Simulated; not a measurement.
**A point defect in GaN**

Computed with DFT PBE, scalar-relativistic, plane waves, PAW. Run with 420 eV cutoff, 3×3×3 k-mesh, Gaussian smearing of 0.01 eV, collinear spin in charge 0 alone.

Host crystal, relaxed:

```xyz
4
Lattice="3.2184 0.0000 0.0000 -1.6092 2.7872 0.0000 0.0000 0.0000 5.2432" Properties=species:S:1:pos:R:3 pbc="T T T"
Ga    1.6092    0.9291    2.6170
Ga    0.0000    1.8581    5.2386
N     1.6092    0.9291    4.5923
N     0.0000    1.8581    1.9707
```

Supercell of 16 atoms, rows in host cell vectors: 0 0 1; 2 2 0; -2 0 0. Atoms relax at the host's cell from a start displaced at random by 0.06 Å near the defect, so other minima may exist. The cell is small, so energies carry finite-size errors of tenths of an eV. The host's Kohn–Sham gap is 1.71 eV. Atoms are taken from and returned to the elements' standard states. Charged cells are corrected for image charges with the computed static dielectric tensor (mean 10.9) and aligned with the host's potential at far atoms (alignment terms reach 0.05 eV; the program doubts the alignment in some charges, where it is up to 0.05 eV). No band-filling term is added, and the Fermi level counts from the host's valence band top.

The defect is a foreign atom on a N site at (0.667, 0.333, 0.876) of the host cell.

```json
{"charge": "+1", "E_f at the valence band top (eV)": "-3.27", "over the neutral state (eV)": "-2.55", "moment (μB)": "0.00", "largest move (Å)": "0.09", "atoms near the site": "3 Ga at 2.04 Å, 1 Ga at 2.06 Å"}
{"charge": "0", "E_f at the valence band top (eV)": "-0.72", "over the neutral state (eV)": "0.00", "moment (μB)": "0.33", "largest move (Å)": "0.10", "atoms near the site": "1 Ga at 2.02 Å, 3 Ga at 2.03 Å"}
```

Among the charges computed the stable one is +1 at the valence band top and stays so across the gap. In charge 0 the extra carrier would gain by moving to a band edge of the host, so it isn't bound in the gap. In charge 0 the cell has partly filled bands: a level of the defect may be part filled, the carrier may sit in the host's bands, or levels may cross between the k points, so transitions that involve it are doubtful. Fractional moments come from partly filled bands of the small cell.

Q: Which element is it? Judge by the nearest distance in charge 0 and covalent radii.
A. Cu
B. W
C. Pt
D. O
E. Zn

A: D. The nearest neighbour is Ga at 2.02 Å, and the summed covalent radii with Ga are 2.54 Å for Cu, 1.88 Å for O, 2.58 Å for Pt, 2.84 Å for W, 2.44 Å for Zn, so O fits best. Bonds can miss such sums by a tenth of an ångström or more.

Cost: 3 runs of about 16 core-minutes in all, on AMD EPYC (Zen 3) (shared hosts).